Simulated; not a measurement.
# SbPt: a line through a two-coordinate scan

The task here is to estimate one member of a computed series from the others.

Computed with an electronic-structure code (DFT PBE, scalar-relativistic, plane waves, PAW, unless a step's input says otherwise).

56 further runs of the same task are left out: 56 set aside as unsound or not needed.

### Starting point

Symmetry: P6_3/mmc, No. 194, hexagonal system. Conventional cell: a = 4.228 Å, b = 4.228 Å, c = 5.547 Å, α = 90.00°, β = 90.00°, γ = 120.00°. Around Sb (site symmetry -6m2) lie 6 Pt at 2.81 Å. Around Pt (site symmetry -3m) lie 2 Pt at 2.77 Å and 6 Sb at 2.81 Å.

Structure file:

```cif
data_structure
_symmetry_space_group_name_H-M 'P6_3/mmc'
_symmetry_Int_Tables_number 194
_cell_length_a 4.2275
_cell_length_b 4.2275
_cell_length_c 5.5473
_cell_angle_alpha 90.000
_cell_angle_beta 90.000
_cell_angle_gamma 120.000
_cell_volume 85.86
loop_
_atom_site_label
_atom_site_type_symbol
_atom_site_symmetry_multiplicity
_atom_site_Wyckoff_symbol
_atom_site_fract_x
_atom_site_fract_y
_atom_site_fract_z
_atom_site_occupancy
Sb1 Sb 2 c 0.33333 0.66667 0.25000 1
Pt1 Pt 2 a 0.00000 0.00000 0.00000 1
```

It is the result of an earlier relaxation at this level (volume 21.46 Å³/atom; gap on the mesh: none (metal)).

### What is varied

The energy is mapped over volume and a fixed ferromagnetic moment.

First coordinate, volume per atom: 9 values from 18.89 to 24.04 Å³. Second coordinate, total spin moment of the cell, held fixed: 11 values from 0.0 to 1.0 μB.

Nothing else is relaxed (shape and fractional coordinates fixed). Points are written as (first, second).

The first run:

File input.yaml:

```yaml
crystal:
  lattice:
    - [4.0511698669, 0.0, 0.0]
    - [-2.0255849335, 3.5084160198, 0.0]
    - [0.0, 0.0, 5.3159075432]
  atoms:
    - { symbol: Sb, position: [0.3333333333, 0.6666666667, 0.25] }
    - { symbol: Sb, position: [0.6666666667, 0.3333333333, 0.75] }
    - { symbol: Pt, position: [0.0, 0.0, 0.0], spin: 0.15 }
    - { symbol: Pt, position: [0.0, 0.0, 0.5], spin: 0.15 }
basis:
  ecutwfc: 420
kpoints:
  mp_grid: { grid: [12, 12, 8] }
hamiltonian:
  xc: pbe
scf:
  occupations: { method: gaussian, width: 0.15 }
  lower_state_search: "off"
output:
  forces: true
  stress: true
  eigenvalues: true
  populations: true
magnetization:
  spin_polarized: true
  initial_magnetization: 0.3
  spin_locking: { lock_magnetization: hard }
```

Launch:

```sh
$ dft run input.yaml --threads 4 --pin off --max-ram 8192MiB --backend cpu --events-out ev --progress --plain --runs-dir out
```

Among the steps run: Grid point (18.89 Å³, 0.3 μB); Grid point (19.53 Å³, 0.3 μB); The run at (20.18 Å³, 0.3 μB); Grid point (20.82 Å³, 0.3 μB); Grid point (21.46 Å³, 0.3 μB); Grid point (22.11 Å³, 0.3 μB); Grid point (24.04 Å³, 0.3 μB).

One of the session's tables, all rows but one given; the rest of the session is left out.

```
volume per atom (Å³)  energy (meV/atom)  pressure (GPa)
               18.89                158            22.1
               19.53                 83            15.0
               20.18                 35             9.2
               20.82                  9             4.2
               21.46                  0             0.1
               22.11                  ?               ?
               22.75                 26            −6.1
               23.40                 55            −8.5
               24.04                 93           −10.4
```

**Question.** Estimate the row for volume per atom (Å³) = 22.11.

Worked estimate for «energy (meV/atom)». A straight line through the neighbours (21.46, 0) and (22.75, 26) gives 0 + (26 − 0) × (22.11 − 21.46) / (22.75 − 21.46) = 13; a parabola fitted to 4 rows on both sides gives 7.

The run gave: energy (meV/atom): 6; pressure (GPa): −3.3. In «energy (meV/atom)» the line misses by +7 and the parabola by +1.

Energies count from the lowest point of the line. Rows without a step come from runs not printed here or follow by symmetry.

The lowest point of the line is at 21.46 Å³. A parabola through the lowest point and its two neighbours puts the minimum at 21.509 Å³, with a curvature of about 36 meV/atom per (Å³)². The well is lopsided: two grid steps out, the energy rises by 35 meV/atom towards smaller values and 26 meV/atom towards larger ones. The highest point computed, at 18.89 Å³, lies 158 meV/atom above the lowest. This is one cut through a surface in two coordinates; the map's lowest point lies off it. The runs treat Pt, Sb without spin-orbit coupling.

Limits of these values: Warnings in the runs' records: stress scf threshold loose.

Run times: 10 timed runs behind this (inputs of 4 atoms) took 5.5 s to 16 min of wall time each (median 9 s), on 4 threads of Arm Neoverse V2. For example: PBE single point (7 runs), 7.2 to 11 s each; PBE cell relaxation, 18 s. This isn't a like-for-like benchmark. The hosts were shared with other jobs. The program was a development build.
